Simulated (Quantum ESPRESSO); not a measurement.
Here is a Quantum ESPRESSO 7.5 calculation.

File pw.in:

```
&CONTROL
  calculation = 'scf'
  prefix = 'pwscf'
  outdir = './tmp'
  pseudo_dir = './pseudo'
  tprnfor = .true.
  tstress = .true.
  disk_io = 'low'
/
&SYSTEM
  ibrav = 0
  nat = 4
  ntyp = 2
  ecutwfc = 45
  ecutrho = 360
  nbnd = 37
  occupations = 'smearing'
  smearing = 'fd'
  degauss = 0.00367493
  nspin = 2
  starting_magnetization(1) = 0.2667
  starting_magnetization(2) = 0
/
&ELECTRONS
  conv_thr = 8d-10
  electron_maxstep = 120
  mixing_beta = 0.3
/
ATOMIC_SPECIES
Mn    54.9380 mn_pbesol_v1.5.uspp.F.UPF
Si    28.0850 si_pbesol_v1.uspp.F.UPF
CELL_PARAMETERS angstrom
   0.0000000000    2.8610000000    2.8610000000
   2.8610000000    0.0000000000    2.8610000000
   2.8610000000    2.8610000000    0.0000000000
ATOMIC_POSITIONS crystal
Mn     0.7500000000    0.7500000000    0.7500000000
Mn     0.2500000000    0.2500000000    0.2500000000
Mn     0.5000000000    0.5000000000    0.5000000000
Si     0.0000000000    0.0000000000    0.0000000000
K_POINTS automatic
7 7 7 0 0 0
HUBBARD {ortho-atomic}
U Mn-3d 8.0
```

nscf.in

```
&CONTROL
  calculation = 'nscf'
  prefix = 'pwscf'
  outdir = './tmp'
  pseudo_dir = './pseudo'
  disk_io = 'low'
/
&SYSTEM
  ibrav = 0
  nat = 4
  ntyp = 2
  ecutwfc = 45
  ecutrho = 360
  nbnd = 37
  occupations = 'tetrahedra_opt'
  nspin = 2
  starting_magnetization(1) = 0.2667
  starting_magnetization(2) = 0
/
&ELECTRONS
  conv_thr = 1d-08
  electron_maxstep = 120
  mixing_beta = 0.3
  startingwfc = 'random'
/
ATOMIC_SPECIES
Mn    54.9380 mn_pbesol_v1.5.uspp.F.UPF
Si    28.0850 si_pbesol_v1.uspp.F.UPF
CELL_PARAMETERS angstrom
   0.0000000000    2.8610000000    2.8610000000
   2.8610000000    0.0000000000    2.8610000000
   2.8610000000    2.8610000000    0.0000000000
ATOMIC_POSITIONS crystal
Mn     0.7500000000    0.7500000000    0.7500000000
Mn     0.2500000000    0.2500000000    0.2500000000
Mn     0.5000000000    0.5000000000    0.5000000000
Si     0.0000000000    0.0000000000    0.0000000000
K_POINTS automatic
11 11 11 0 0 0
HUBBARD {ortho-atomic}
U Mn-3d 8.0
```

The input projwfc.in:

```
&PROJWFC
  prefix = 'pwscf'
  outdir = './tmp'
  filpdos = 'p'
  Emin = 4
  Emax = 29
  DeltaE = 0.05
/
```

Potentials or basis: GBRV 1.5 PBEsol.

Launch:

```console
$ OMP_NUM_THREADS=1 mpirun -n 2 pw.x -nk 2 -in pw.in > pw.out
$ OMP_NUM_THREADS=1 mpirun -n 2 pw.x -nk 2 -in nscf.in > nscf.out
$ OMP_NUM_THREADS=1 mpirun -n 1 projwfc.x -in projwfc.in > projwfc.out
```

**Question.** Estimate the Loewdin charges.

**Answer.** Mn -0.28, -0.05; Si +0.72 e.

**Question.** Predict the pressure.

**Answer.** 65.2 GPa.

Eigenvalues of the final occupation matrices:
| site | spin | trace | eigenvalues |
| --- | --- | --- | --- |
| Mn 1 3d | 1 | 4.84 | 0.96 0.96 0.96 0.98 0.98 |
| Mn 1 3d | 2 | 0.71 | 0.09 0.09 0.09 0.23 0.23 |
| Mn 2 3d | 1 | 4.84 | 0.96 0.96 0.96 0.98 0.98 |
| Mn 2 3d | 2 | 0.71 | 0.09 0.09 0.09 0.23 0.23 |
| Mn 3 3d | 1 | 4.91 | 0.98 0.98 0.98 0.99 0.99 |
| Mn 3 3d | 2 | 0.46 | 0.07 0.07 0.07 0.12 0.12 |

Caveat: the pressure on the cell as given is tens of GPa; the U is typed as a test and isn't derived for this compound. The state reached can hang on the start; a lower one may exist.

Cost: the Quantum ESPRESSO run behind this (4 atoms in its input) took 2.1 min of wall time on 2 MPI ranks of Arm Neoverse V2. The host was shared, so the time is rough.
